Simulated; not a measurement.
# Structures of YSi₂Ir₂: which is lowest?

Plane-wave DFT with scalar-relativistic PAW potentials, cutoff 420 eV, Γ-centred meshes chosen by cell and gap, Gaussian smearing with energies taken to zero width. Every cell was relaxed (cell and atoms) in a run of its own, within the symmetry of its start. Functional: PBE+D3(BJ).

Relaxed structures (starts from databases or built by putting these elements on another compound's sites):
A. P4/nmm, 10 atoms in the computed cell, a = 4.092 Å, c = 9.768 Å; sites (symmetry × multiplicity) Y 4mm × 2, Si -4m2 × 2 + 4mm × 2, Ir -4m2 × 2 + 4mm × 2; start: database
B. I4/mmm, 5 atoms in the computed cell, a = 4.041 Å, c = 9.878 Å; sites (symmetry × multiplicity) Y 4/mmm × 2, Si 4mm × 4, Ir -4m2 × 4; start: database

Question: Rank them by energy. Could pressure change the order?

Answer:
| structure | group | E − E(lowest) (meV/atom) | V (Å³/atom) | gap on mesh (eV) |
| --- | --- | --- | --- | --- |
| B | I4/mmm | 0.0 | 16.13 | 0.00 |
| A | P4/nmm | 31 | 16.35 | 0.00 |

B is lowest, 31 meV/atom under A. The lowest is also the densest of these, so pressure wouldn't bring one of the others in at first order. Other structures may lie lower than all of these, and vibrations aren't counted.

Spin-orbit coupling is left out, which matters for the bands of heavy elements.

Run times: of two timed runs behind this (PBE+D3(BJ) cell relaxation; inputs of 5 to 10 atoms), the shorter took 2.6 min of wall time and the longer 2.9 min, on 1 to 2 threads of Arm Neoverse V1. Launch command of the longer: `dft run input.yaml --threads 1 --pin off --max-ram 2560MiB --backend cpu --events-out ev --progress --plain --runs-dir out`. The hosts were shared with other jobs. The program was a development build.
